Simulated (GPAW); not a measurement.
Write an ASE script for GPAW 26.7.0 that does the following.

```
Task                : single point
Functional          : PBE
Potentials or basis : GPAW PAW data sets (gpaw-data 1.2.1)
Cutoff              : 800 eV
Basis               : pw
k mesh              : 7 × 7 × 7
Occupations         : fermi-dirac, width 0.05 eV
Spin                : no spin polarisation
Maxiter             : 150
```

The structure of ScF3 lies in ScF3.xyz:

```xyz
4
Lattice="4.0124500000 0.0000000000 0.0000000000 0.0000000000 4.0124500000 0.0000000000 0.0000000000 0.0000000000 4.0124500000" Properties=species:S:1:pos:R:3 pbc="T T T"
Sc    -0.0105487310     -0.0161541237      0.0345792941
F      0.0023994451      0.0059223762      2.0801664286
F      0.0508578038      2.0570507042      0.0017654780
F      1.9979473157      0.0225539815     -0.0224055208
```

The cell isn't the ideal one: atoms moved at random, drawn with an rms of 0.05 Å.

The input as run:

run.py

```python
from ase.dft.bandgap import bandgap
from ase.io import read, write
from ase.units import GPa
from gpaw import GPAW, PW

atoms = read('ScF3.xyz')

calc = GPAW(mode=PW(800),
            xc='PBE',
            kpts={'size': (7, 7, 7), 'gamma': True},
            occupations={'name': 'fermi-dirac', 'width': 0.05},
            nbands=30,
            convergence={'density': 1e-05, 'energy': 1e-05},
            maxiter=150,
            txt='gpaw.txt')
atoms.calc = calc
energy = atoms.get_potential_energy()
forces = atoms.get_forces()
stress = atoms.get_stress()
calc.write('gs.gpw')
write('result.traj', atoms)
print(f'Energy: {energy:.6f} eV')
print('Forces (eV/A):')
print(forces.round(4))
print('Stress (GPa):', (stress / GPa).round(3))
print('Fermi level:', round(calc.get_fermi_level(), 4), 'eV')
print(f'Gap: {bandgap(calc)[0]:.4f} eV, direct: {bandgap(calc, direct=True)[0]:.4f} eV')
```

Potentials or basis: GPAW PAW data sets (gpaw-data 1.2.1), pw.

The run is started by

```sh
$ OMP_NUM_THREADS=1 python run.py
```

Results of the run:

```yaml
Pressure: 2.6 GPa
Largest_force: 0.795 eV/Å
Band_gap_on_the_k_mesh: 6.38 eV, indirect (least direct gap 6.88 eV)
```

Caveat: an odd mesh through Γ misses points on the zone boundary, where band edges often lie.

Wall time 5.7 min on 1 thread of Arm Neoverse V1 (shared host), peak memory 0.57 GiB.
